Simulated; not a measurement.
SnO:

```xyz
4
Lattice="3.8137 0.0000 0.0000 0.0000 3.8137 0.0000 0.0000 0.0000 4.8869" Properties=species:S:1:pos:R:3 pbc="T T T"
Sn    1.9068    0.0000    3.7367
Sn    0.0000    1.9068    1.1503
O     0.0000    0.0000    0.0000
O     1.9068    1.9068    0.0000
```

The cell is a database's computed one.

Base run:

- Program: an electronic-structure code
- Functional: r2SCAN
- Potentials or basis: all-electron LAPW, scalar-relativistic
- Cutoff: 318 eV (chosen from the basis error)
- Basis error allowed: 0.002 eV/atom
- k mesh: 7 × 7 × 6
- Occupations: fermi-dirac, width 0.05 eV
- Spin: no spin polarisation

Its results: band gap on the k mesh 0.50 eV, indirect (least direct gap 2.41 eV); pressure -0.4 GPa; largest force 0.131 eV/Å.

Question: The run is repeated on the same cell with these changes: functional from r2SCAN to LDA. What comes out?

Answer: Band gap on the k mesh 0.46 eV, indirect (least direct gap 2.01 eV); pressure -3.3 GPa; largest force 0.236 eV/Å.

Caveats: spin-orbit coupling is left out, which moves the levels of the heavy elements; the mesh misses the band edges, which the band path finds closer together.

Wall times with 4 atoms in the input: LDA band structure, 22 s; r2SCAN band structure, 25 s. They ran on 2 threads of Intel Xeon Platinum 8488C (Sapphire Rapids). The times give a sense of scale, and aren't a controlled comparison. The hosts were shared with other jobs. The program was a development build.
